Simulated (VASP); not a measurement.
CaSe:

```
CELL_PARAMETERS angstrom
0.00000 3.30000 3.30000
3.30000 0.00000 3.30000
3.30000 3.30000 0.00000
ATOMIC_POSITIONS crystal
Se 0.25000 0.25000 0.25000
Ca 0.00000 0.00000 0.00000
```

The cell comes from a database or a generator and needn't be the stable form of this composition.

```yaml
Program: VASP 6.6.1
Task: single point
Functional: PBE
Potentials_or_basis: VASP PAW PBE potentials, release 64 (Se, Ca_sv)
Cutoff: 520 eV
k_mesh: 7 × 7 × 7
Occupations: fermi-dirac, width 0.05 eV
Spin: no spin polarisation
```

On this cell: pressure -0.1 GPa; largest force zero by symmetry; band gap on the k mesh 3.15 eV, indirect (least direct gap 3.24 eV).

The same run follows on a disturbed copy (atoms moved at random, drawn with an rms of 0.05 Å):

```
Se Ca
1.0
     0.00000    3.30000    3.30000
     3.30000    0.00000    3.30000
     3.30000    3.30000    0.00000
Se Ca
1 1
Cartesian
  1.6196 1.6606 1.6490
  0.0139 -0.0344 0.0004
```

Q: What changes?

A: The energy moves by +3.7 meV/atom; pressure 0.0 GPa; largest force 0.238 eV/Å; band gap on the k mesh 3.12 eV, indirect (least direct gap 3.19 eV).

Forces on the atoms (eV/Å):
```
Se   0.167 -0.169 -0.017
Ca  -0.167  0.169  0.017
```

Stress tensor (GPa, compression positive):
```
-0.04 -0.03 -0.52
-0.03 -0.04  0.51
-0.52  0.51 -0.01
```

Caveats: an odd mesh through Γ misses points on the zone boundary, where band edges often lie.

Of two timed runs behind this (PBE single point; inputs of 2 atoms), the shorter needed 26 s of wall time and the longer 2.8 min, on one MPI rank of Intel Xeon Platinum 8488C (Sapphire Rapids). Launch command: `mpirun -np 1 vasp_std > vasp.out`. The hosts were shared with other jobs, which can slow a run.
